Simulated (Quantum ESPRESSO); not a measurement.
Runs of Quantum ESPRESSO 7.5 on BP. Symmetry: F-43m, No. 216, cubic system. The conventional cell has a = 4.538 Å, b = 4.538 Å, c = 4.538 Å, α = 90.00°, β = 90.00°, γ = 90.00°. P (site symmetry -43m) has 4 B at 1.97 Å as nearest neighbours. B (site symmetry -43m) has 4 P at 1.97 Å as nearest neighbours. 

| task | level | potentials or basis | cell | k mesh | cutoff (eV) | startingwfc | k points per string | form of the LDA correlation | other keys | mesh quality | pressure (GPa) |
| --- | --- | --- | --- | --- | --- | --- | --- | --- | --- | --- | --- |
| dielectric tensor | AM05 | GBRV 1.5 PBE | as given | 8 × 8 × 8, shifted | 612 | - | - | - | - | not flagged | -2.3 |
| dielectric tensor | BLYP | GBRV 1.5 PBE | as given | 8 × 8 × 8, shifted | 612 | - | - | - | - | not flagged | 6.9 |
| dielectric tensor | PBEsol | GBRV 1.5 PBEsol | as given | 8 × 8 × 8, shifted | 612 | - | - | - | - | not flagged | (b) |
| Berry-phase polarisation | PBEsol | SSSP 1.3 efficiency PBE | atoms moved at random, drawn with an rms of 0.05 Å | 5 × 5 × 5 | 980 | random | 10 × 10 × 10 | - | k = 5 × 5 × 5; startingwfc = random; ecut_scale = 1.3 | coarse | -0.3 |
| dielectric tensor | LDA | GBRV 1.5 LDA | as given | 8 × 8 × 8, shifted | 612 | - | - | PZ81 | - | not flagged | (a) |
| dielectric tensor | WC | GBRV 1.5 PBE | as given | 8 × 8 × 8, shifted | 612 | - | - | - | - | not flagged | -1.7 |

Alike in all rows: no spin polarisation; smearing fermi-dirac 0.05 eV.

Q: Estimate the missing entries.

A: (a) -4.9; (b) -1.9.

Caveats: some runs use coarse meshes; the potentials were made for another functional, which shifts forces and pressure (some runs); the cell is more than 3 GPa from zero pressure, which shifts response properties (some runs).

Runs at the PBE level aren't shown here.

Timing: 6 timed runs behind this (inputs of 2 atoms) took 38 to 52 s of wall time each (median 41 s), on one thread of Arm Neoverse V2. The hosts were shared with other jobs.
